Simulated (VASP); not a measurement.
The system is ZrO.

```
Zr O
1.0
     0.00000    2.31000    2.31000
     2.31000    0.00000    2.31000
     2.31000    2.31000    0.00000
Zr O
1 1
Direct
  0.00000 0.00000 0.00000
  0.50000 0.50000 0.50000
```

```yaml
Program: VASP 6.6.1
Task: single point
Functional: PBE
Potentials_or_basis: VASP PAW PBE potentials, release 64 (Zr_sv, O)
Cutoff: 520 eV
k_mesh: 10 × 10 × 10
Occupations: fermi-dirac, width 0.05 eV
Spin: no spin polarisation
```

On this cell: pressure -2.7 GPa; largest force zero by symmetry; band gap on the k mesh none (metal or under the smearing width).

The same run follows on a disturbed copy (atoms moved at random, drawn with an rms of 0.05 Å):

```
Zr O
1.0
     0.00000    2.31000    2.31000
     2.31000    0.00000    2.31000
     2.31000    2.31000    0.00000
Zr O
1 1
Direct
  0.00616 0.98241 0.01949
  0.48351 0.51547 0.50248
```

Problem. What does the disturbed cell give?

Solution. The energy (extrapolated to zero smearing) moves by +16.8 meV/atom; pressure -1.6 GPa; largest force 0.674 eV/Å; band gap on the k mesh none (metal or under the smearing width).

Forces in eV/Å, atoms in the order of the input:
```
Zr   0.234 -0.614  0.151
O   -0.234  0.614 -0.151
```

Stress tensor (GPa, compression positive):
```
-2.13  0.27 -0.07
 0.27 -0.47  0.18
-0.07  0.18 -2.32
```

Timing: of two timed runs behind this (PBE single point; inputs of 2 atoms), the shorter took 13 s of wall time and the longer 97 s, on one MPI rank of Intel Xeon Platinum 8488C (Sapphire Rapids). Launch command: `mpirun -np 1 vasp_std > vasp.out`. The hosts were shared with other jobs.
